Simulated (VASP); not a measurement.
# NaCoO2 (R-3m) in VASP: a series of runs

Aim: see how the results for NaCoO2 move with the level of theory and the settings. Levels: LDA, PBEsol, RPBE. Tasks: band structure.

Everything below comes from runs of VASP 6.6.1. Logs are shortened: lines on timing, memory, paths and dates and some standing lists are left out, and cuts for length are marked.

### Step 1. Starting point

The structure is trigonal, space group R-3m (No. 166). The conventional cell has a = 2.881 Å, b = 2.881 Å, c = 15.440 Å, α = 90.00°, β = 90.00°, γ = 120.00°. Around Co (site symmetry -3m) lie 6 O at 1.93 Å. Around Na (site symmetry -3m) lie 6 O at 2.30 Å. O (site symmetry 3m) has 3 Co at 1.93 Å as nearest neighbours.

The cell is a database's computed one.

### Step 2. Band structure, LDA, collinear spin, ferromagnetic start

Contents of POSCAR:

```
NaCoO2
1.0
    1.4406845822      0.8317796313      5.1466551420
   -1.4406845822      0.8317796313      5.1466551420
    0.0000000000     -1.6635592627      5.1466551420
Co Na O
1 1 2
Direct
    0.5000000000      0.5000000000      0.5000000000
    0.0000000000      0.0000000000      0.0000000000
    0.7694070600      0.7694070600      0.7694070600
    0.2305929400      0.2305929400      0.2305929400
```

Contents of INCAR.step1:

```
  PREC = Accurate
  ENCUT = 520
  EDIFF = 1E-7
  ISMEAR = -1
  SIGMA = 0.05
  LREAL = False
  LASPH = True
  NELM = 100
  ALGO = Fast
  ISIF = 2
  LWAVE = False
  LCHARG = True
  ISPIN = 2
  MAGMOM = 2 0 0 0
  LORBIT = 11
  LMAXMIX = 4
```

Contents of KPOINTS.step1:

```
Automatic mesh
0
Gamma
  11 11 11
```

Contents of INCAR.step2:

```
  PREC = Accurate
  ENCUT = 520
  EDIFF = 1E-7
  ISMEAR = 0
  SIGMA = 0.05
  LREAL = False
  LASPH = True
  NELM = 100
  ALGO = Fast
  ISIF = 2
  LWAVE = False
  LCHARG = False
  ISPIN = 2
  MAGMOM = 2 0 0 0
  LORBIT = 11
  LMAXMIX = 4
  ICHARG = 11
```

Contents of KPOINTS.step2:

```
path GLB1,BZGX,QFP1Z,LP
20
line-mode
reciprocal
 0.0000000000  0.0000000000  0.0000000000  G
 0.5000000000  0.0000000000  0.0000000000  L

 0.5000000000  0.0000000000  0.0000000000  L
 0.5000000000  0.1840797294 -0.1840797294  B1

 0.8159202706  0.5000000000  0.1840797294  B
 0.5000000000  0.5000000000  0.5000000000  Z

 0.5000000000  0.5000000000  0.5000000000  Z
 0.0000000000  0.0000000000  0.0000000000  G

 0.0000000000  0.0000000000  0.0000000000  G
 0.3420398647  0.0000000000 -0.3420398647  X

 0.6579601353  0.3420398647  0.0000000000  Q
 0.5000000000  0.5000000000  0.0000000000  F

 0.5000000000  0.5000000000  0.0000000000  F
 0.6579601353  0.6579601353  0.1840797294  P1

 0.6579601353  0.6579601353  0.1840797294  P1
 0.5000000000  0.5000000000  0.5000000000  Z

 0.5000000000  0.0000000000  0.0000000000  L
 0.8159202706  0.3420398647  0.3420398647  P
```

Potentials or basis: VASP PAW LDA potentials, release 64 (Co, Na_pv, O).

Launch:

```bash
$ cat potpaw_LDA.64/Co/POTCAR potpaw_LDA.64/Na_pv/POTCAR potpaw_LDA.64/O/POTCAR > POTCAR
$ cp INCAR.step1 INCAR
$ cp KPOINTS.step1 KPOINTS
$ mpirun -np 1 vasp_std > vasp.out
$ cp INCAR.step2 INCAR
$ cp KPOINTS.step2 KPOINTS
$ mpirun -np 1 vasp_std > vasp.out
```

OUTCAR:

```text
PREC = Accurate
   ENCUT = 520
   EDIFF = 1E-7
   ISMEAR = 0
   LREAL = False
   LASPH = True
   NELM = 100
   ISIF = 2
   ISPIN = 2
   LORBIT = 11
   ICHARG = 11

 ion  position               nearest neighbor table
   1  0.500  0.500  0.500-   4 1.93   3 1.93   4 1.93   4 1.93   3 1.93   3 1.93
   2  0.000  0.000  0.000-   3 2.30   4 2.30   3 2.30   3 2.30   4 2.30   4 2.30
   3  0.769  0.769  0.769-   1 1.93   1 1.93   1 1.93   2 2.30   2 2.30   2 2.30
   4  0.231  0.231  0.231-   1 1.93   1 1.93   1 1.93   2 2.30   2 2.30   2 2.30

  LATTYP: Found a trigonal (rhomboedric) cell.
 ALAT       =     5.4088343080
 COS(alpha) =     0.8581071678

  Lattice vectors:

 A1 = (   1.4406845822,   0.8317796313,   5.1466551420)
 A2 = (  -1.4406845822,   0.8317796313,   5.1466551420)
 A3 = (   0.0000000000,  -1.6635592627,   5.1466551420)

Analysis of symmetry for initial positions (statically):
=====================================================================
 Subroutine PRICEL returns:
 Original cell was already a primitive cell.

 Routine SETGRP: Setting up the symmetry group for a
 trigonal (rhombohedral) supercell.

 Subroutine GETGRP returns: Found 12 space group operations
 (whereof 12 operations were pure point group operations)
 out of a pool of 12 trial point group operations.

The static configuration has the point symmetry D_3d.

Analysis of symmetry for dynamics (positions and initial velocities):
=====================================================================
 Subroutine PRICEL returns:
 Original cell was already a primitive cell.

 Routine SETGRP: Setting up the symmetry group for a
 trigonal (rhombohedral) supercell.

 Subroutine GETGRP returns: Found 12 space group operations
 (whereof 12 operations were pure point group operations)
 out of a pool of 12 trial point group operations.

The dynamic configuration has the point symmetry D_3d.

Analysis of structural, dynamic, and magnetic symmetry:
=====================================================================
 Subroutine PRICEL returns:
 Original cell was already a primitive cell.

 Routine SETGRP: Setting up the symmetry group for a
 trigonal (rhombohedral) supercell.

 Subroutine GETGRP returns: Found 12 space group operations
 (whereof 12 operations were pure point group operations)
 out of a pool of 12 trial point group operations.

The overall configuration has the point symmetry D_3d.

 Subroutine INISYM returns: Found 12 space group operations
 (whereof 12 operations are pure point group operations),
 and found     1 'primitive' translations

----------------------------------------------------------------------------------------

                                     Primitive cell

  volume of cell :      37.0044

  direct lattice vectors                    reciprocal lattice vectors
     1.440684582  0.831779631  5.146655142     0.347057230  0.200373585  0.064766984
    -1.440684582  0.831779631  5.146655142    -0.347057230  0.200373585  0.064766984
     0.000000000 -1.663559263  5.146655142     0.000000000 -0.400747170  0.064766984

  length of vectors
     5.408834308  5.408834308  5.408834308     0.405947111  0.405947111  0.405947111

  position of ions in fractional coordinates (direct lattice)
     0.500000000  0.500000000  0.500000000
     0.000000000  0.000000000  0.000000000
     0.769407060  0.769407060  0.769407060
     0.230592940  0.230592940  0.230592940

  ion indices of the primitive-cell ions
   primitive index   ion index
                 1           1
                 2           2
                 3           3
                 4           4

----------------------------------------------------------------------------------------

 KPOINTS: path GLB1,BZGX,QFP1Z,LP

Interpolating k-points between supplied coordinates.

 Line segments in fractional coordinates (reciprocal lattice):
    0.000000  0.000000  0.000000  ...  0.500000  0.000000  0.000000
    0.500000  0.000000  0.000000  ...  0.500000  0.184080 -0.184080
    0.815920  0.500000  0.184080  ...  0.500000  0.500000  0.500000
[... 50 lines left out ...]
      4     -14.1078      1.00000
      5     -12.1018      1.00000
      6      -1.1822      1.00000
[... 11 lines left out ...]
     18      13.6035      0.00000
     19      15.6177      0.00000

 k-point     2 :       0.0263    0.0000    0.0000
  band No.  band energies     occupation
      1     -17.4547      1.00000
      2     -17.2213      1.00000
      3     -17.2188      1.00000
      4     -14.0986      1.00000
      5     -12.1026      1.00000
      6      -1.1704      1.00000
[... 476 lines left out ...]
 k-point    24 :       0.5000    0.0291   -0.0291
  band No.  band energies     occupation
      1     -17.6132      1.00000
      2     -17.3019      1.00000
      3     -17.2860      1.00000
      4     -12.4760      1.00000
      5     -12.3392      1.00000
      6      -1.3345      1.00000
[... 11 lines left out ...]
     18      14.4501      0.00000
     19      16.0308      0.00000

 [... further k-points ...]

 spin component 2

 k-point     1 :       0.0000    0.0000    0.0000
  band No.  band energies     occupation
      1     -17.4558      1.00000
      2     -17.2183      1.00000
      3     -17.2183      1.00000
      4     -14.1078      1.00000
      5     -12.1018      1.00000
      6      -1.1822      1.00000
[... 11 lines left out ...]
     18      13.6034      0.00000
     19      15.6177      0.00000

 k-point     2 :       0.0263    0.0000    0.0000
  band No.  band energies     occupation
      1     -17.4547      1.00000
      2     -17.2213      1.00000
      3     -17.2188      1.00000
      4     -14.0986      1.00000
      5     -12.1026      1.00000
      6      -1.1704      1.00000
[... 476 lines left out ...]
 k-point    24 :       0.5000    0.0291   -0.0291
  band No.  band energies     occupation
      1     -17.6132      1.00000
      2     -17.3019      1.00000
      3     -17.2860      1.00000
      4     -12.4760      1.00000
      5     -12.3392      1.00000
      6      -1.3345      1.00000
[... 11 lines left out ...]
     18      14.4501      0.00000
     19      16.0371      0.00000

 [... further k-points ...]

------------------------ aborting loop because EDIFF is reached ----------------------------------------

  FORCE on cell =-STRESS in cart. coord.  units (eV):
  Direction    XX          YY          ZZ          XY          YZ          ZX
  --------------------------------------------------------------------------------------
  -------------------------------------------------------------------------------------
  Total        0.9200249      0.9200249      0.0484620      0.0000000     -0.0000000      0.0000000
  in kB       39.8342502     39.8342502      2.0982560      0.0000000     -0.0000000      0.0000000
  external PRESSURE =      27.2555854 kB  Pullay stress =       0.0000000 kB

 VOLUME and BASIS-vectors are now :
 -----------------------------------------------------------------------------
  energy-cutoff  :      520.00
  volume of cell :       37.00
      direct lattice vectors                 reciprocal lattice vectors
     1.440684582  0.831779631  5.146655142     0.347057230  0.200373585  0.064766984
    -1.440684582  0.831779631  5.146655142    -0.347057230  0.200373585  0.064766984
     0.000000000 -1.663559263  5.146655142     0.000000000 -0.400747170  0.064766984

 POSITION                                       TOTAL-FORCE (eV/Angst)
 -----------------------------------------------------------------------------------
      0.00000     -0.00000      7.71998        -0.000000      0.000000     -0.000000
      0.00000      0.00000      0.00000         0.000000      0.000000     -0.000000
      0.00000     -0.00000     11.87962         0.000000     -0.000000      1.366359
      0.00000     -0.00000      3.56035         0.000000      0.000000     -1.366359
 -----------------------------------------------------------------------------------
    total drift:                               -0.000000      0.000000      0.000000

  FREE ENERGIE OF THE ION-ELECTRON SYSTEM (eV)
  ---------------------------------------------------
  free  energy   TOTEN  =       -26.5484774758 eV

  energy  without entropy=      -26.5484774758  energy(sigma->0) =      -26.54847748

 total charge

# of ion       s       p       d       tot
------------------------------------------
    1        0.416   0.606   7.381   8.404
    2        0.083   6.014   0.000   6.097
    3        1.539   3.424   0.000   4.963
    4        1.539   3.424   0.000   4.963
--------------------------------------------------
tot          3.577  13.468   7.381  24.426

 magnetization (x)

# of ion       s       p       d       tot
------------------------------------------
    1       -0.000   0.000   0.000   0.000
    2        0.000   0.000   0.000   0.000
    3       -0.000  -0.000   0.000  -0.000
    4       -0.000  -0.000   0.000  -0.000
--------------------------------------------------
tot         -0.000  -0.000   0.000   0.000
```

Run time: 11 min. Hardware: 1 thread of Intel Xeon 6975P-C (Granite Rapids), shared host; peak memory 0.36 GiB.

Results:

- Band gap on the k mesh: 0.75 eV, indirect (least direct gap 0.83 eV)
- Band gap along the path: 0.86 eV, indirect (least direct gap 0.94 eV)
- Net moment: 0.00 μB per cell

Levels at the corners of the path, in eV from the valence-band top:
Spin up:
| point | band 10 | band 11 | band 12 | band 13 | band 14 | band 15 | band 16 | band 17 | band 18 | band 19 |
| --- | --- | --- | --- | --- | --- | --- | --- | --- | --- | --- |
| Γ | -2.25 | -2.25 | -1.21 | -1.21 | -0.23 | 1.85 | 1.85 | 3.79 | 7.92 | 9.93 |
| L | -3.68 | -3.66 | -1.10 | -0.63 | -0.33 | 1.34 | 1.77 | 8.53 | 8.72 | 10.22 |
| L | -3.68 | -3.66 | -1.10 | -0.63 | -0.33 | 1.34 | 1.77 | 8.53 | 8.72 | 10.22 |
| B1 | -4.20 | -3.94 | -0.94 | -0.33 | -0.26 | 1.26 | 1.32 | 8.59 | 9.17 | 12.19 |
| B | -4.20 | -3.94 | -0.94 | -0.33 | -0.26 | 1.26 | 1.32 | 8.59 | 9.17 | 12.22 |
| Z | -2.31 | -2.31 | -1.21 | -1.21 | -0.09 | 1.90 | 1.90 | 5.49 | 6.94 | 9.22 |
| Z | -2.31 | -2.31 | -1.21 | -1.21 | -0.09 | 1.90 | 1.90 | 5.49 | 6.94 | 9.22 |
| Γ | -2.25 | -2.25 | -1.21 | -1.21 | -0.23 | 1.85 | 1.85 | 3.79 | 7.92 | 9.93 |
| Γ | -2.25 | -2.25 | -1.21 | -1.21 | -0.23 | 1.85 | 1.85 | 3.79 | 7.92 | 9.93 |
| X | -4.20 | -4.01 | -0.95 | -0.30 | -0.27 | 1.25 | 1.31 | 8.70 | 9.09 | 12.19 |
| Q | -4.20 | -4.01 | -0.95 | -0.30 | -0.27 | 1.25 | 1.31 | 8.70 | 9.09 | 12.20 |
| F | -3.67 | -3.32 | -1.23 | -0.63 | -0.34 | 1.48 | 1.77 | 7.13 | 8.96 | 10.81 |
| F | -3.67 | -3.32 | -1.23 | -0.63 | -0.34 | 1.48 | 1.77 | 7.13 | 8.96 | 10.81 |
| P1 | -3.67 | -3.37 | -1.20 | -0.63 | -0.34 | 1.41 | 1.77 | 7.34 | 9.11 | 10.66 |
| P1 | -3.67 | -3.37 | -1.20 | -0.63 | -0.34 | 1.41 | 1.77 | 7.34 | 9.11 | 10.66 |
| Z | -2.31 | -2.31 | -1.21 | -1.21 | -0.09 | 1.90 | 1.90 | 5.49 | 6.94 | 9.22 |
| L | -3.68 | -3.66 | -1.10 | -0.63 | -0.33 | 1.34 | 1.77 | 8.53 | 8.72 | 10.22 |
| P | -3.67 | -3.37 | -1.20 | -0.63 | -0.34 | 1.41 | 1.77 | 7.34 | 9.11 | 10.66 |
Spin down:
```tsv
point	band 11	band 12	band 13	band 14	band 15	band 16	band 17	band 18
Γ	-2.25	-1.21	-1.21	-0.23	1.85	1.85	3.79	7.92
L	-3.66	-1.10	-0.63	-0.33	1.34	1.77	8.53	8.72
L	-3.66	-1.10	-0.63	-0.33	1.34	1.77	8.53	8.72
B1	-3.94	-0.94	-0.33	-0.26	1.26	1.32	8.59	9.17
B	-3.94	-0.94	-0.33	-0.26	1.26	1.32	8.59	9.17
Z	-2.31	-1.21	-1.21	-0.09	1.90	1.90	5.49	6.94
Z	-2.31	-1.21	-1.21	-0.09	1.90	1.90	5.49	6.94
Γ	-2.25	-1.21	-1.21	-0.23	1.85	1.85	3.79	7.92
Γ	-2.25	-1.21	-1.21	-0.23	1.85	1.85	3.79	7.92
X	-4.01	-0.95	-0.30	-0.27	1.25	1.31	8.70	9.09
Q	-4.01	-0.95	-0.30	-0.27	1.25	1.31	8.70	9.09
F	-3.32	-1.23	-0.63	-0.34	1.48	1.77	7.13	8.96
F	-3.32	-1.23	-0.63	-0.34	1.48	1.77	7.13	8.96
P1	-3.37	-1.20	-0.63	-0.34	1.41	1.77	7.34	9.11
P1	-3.37	-1.20	-0.63	-0.34	1.41	1.77	7.34	9.11
Z	-2.31	-1.21	-1.21	-0.09	1.90	1.90	5.49	6.94
L	-3.66	-1.10	-0.63	-0.33	1.34	1.77	8.53	8.72
P	-3.37	-1.20	-0.63	-0.34	1.41	1.77	7.34	9.11
```

Caveat: the log is that of the step along the path at fixed density, whose energy, stress, charges and moments have no meaning; the starting moments collapsed, and a magnetic state may lie lower.

(Continued in part 2 of 2.)
